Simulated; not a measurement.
# NbAs: the effect of functional

The system is NbAs.

```
Nb As
1.0
    -1.69062    1.69062    5.72078
     1.69062   -1.69062    5.72078
     1.69062    1.69062   -5.72078
Nb As
2 2
Direct
  0.50000 0.00000 0.50000
  0.75000 0.75000 0.00000
  0.91600 0.41600 0.50000
  0.16600 0.16600 0.00000
```

The cell isn't the ideal one: volume scaled by 0.94.

Alike in all runs:

- Program: an electronic-structure code
- Task: single point
- Potentials or basis: all-electron LAPW, scalar-relativistic
- Basis error allowed: 0.002 eV/atom
- k mesh: 11 × 11 × 11
- Occupations: fermi-dirac, width 0.05 eV
- Spin: no spin polarisation

| functional | cutoff | gap on the mesh (eV) | pressure (GPa) | largest force (eV/Å) |
| --- | --- | --- | --- | --- |
| LDA | 258 eV (chosen from the basis error) | 0.03 | 6.0 | 0.36 |
| PBEsol | 259 eV (chosen from the basis error) | ? | ? | ? |
| r2SCAN | 259 eV (chosen from the basis error) | none | 14.7 | 0.37 |

Task: What does the run with functional PBEsol give?

Result: gap on the mesh 0.03 eV; pressure 9.6 GPa; largest force 0.37 eV/Å.

Caveats: an odd mesh through Γ misses points on the zone boundary, where band edges often lie (some runs).

A gap of «none» marks a metal or a gap under the smearing width.

Wall-clock times with 4 atoms in the input: PBEsol single point, 2.7 min; LDA single point, 2.7 min; r2SCAN single point, 2.7 min. They ran on 2 threads of Arm Neoverse V1. Each time covers all that its run computed. The hosts were shared, and the program was a development build.
